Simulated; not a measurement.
Before relaxation, B put at a top O site (TiO₂, P4_2/mnm (No. 136), (1 0 0) face):

```xyz
10
Lattice="2.9390 0.0000 0.0000 0.0000 4.5912 0.0000 0.0000 0.0000 25.3870" Properties=species:S:1:pos:R:3 pbc="T T T"
O     1.4695    0.8979    8.5000
Ti    0.0000    0.0000    9.3979
O     1.4695    3.6934   10.2957
O     0.0000    1.3978   10.7956
Ti    1.4695    2.2452   11.6936
O     0.0000    3.2509   12.5664
O     1.4695    1.0631   13.1417
Ti    0.0000   -0.1142   13.9352
O     1.4695    3.9888   14.9208
B     1.4695    3.9888   16.4208
```

Level of theory: DFT PBEsol, scalar-relativistic, plane waves, PAW. Settings: cutoff 420 eV, Γ-centred mesh 9×6×1 on the computed 10-atom cell, Gaussian smearing of 0.05 eV; collinear spin from starting moments 0 0 0 0 0 0 0 0 0 1 μB. A dipole correction removes the field between periodic images along c.

Atoms 1, 2, 3, 4 (counted from 1) are held. The cell is fixed. Force threshold 0.03 eV/Å.

**Question.** Where does it end?

**Answer.** The energy falls by 2.910 eV in 30 steps, to:

```
CELL_PARAMETERS angstrom
2.93899 0.00000 0.00000
0.00000 4.59125 0.00000
0.00000 0.00000 25.38699
ATOMIC_POSITIONS crystal
O 0.50000 0.19556 0.33482
Ti 0.00000 0.00000 0.37018
O 0.50000 0.80444 0.40555
O 0.00000 0.30444 0.42524
Ti 0.50000 0.50869 0.45874
O 0.00000 0.70746 0.49525
O 0.50000 0.21430 0.52462
Ti 0.00000 0.90841 0.56135
O 0.50000 0.62588 0.58644
B 0.50000 0.32823 0.57545
```

The end is the local minimum or symmetric point that this start leads to. Slab atoms move by up to 1.1 Å, so the face has restacked or been rebuilt, and the fall in energy includes that. The slab is only 6.4 Å thick, so the energy isn't converged with thickness.

Cost: 1 run of about 26 core-minutes, on Intel Xeon 6975P-C (Granite Rapids) (shared hosts).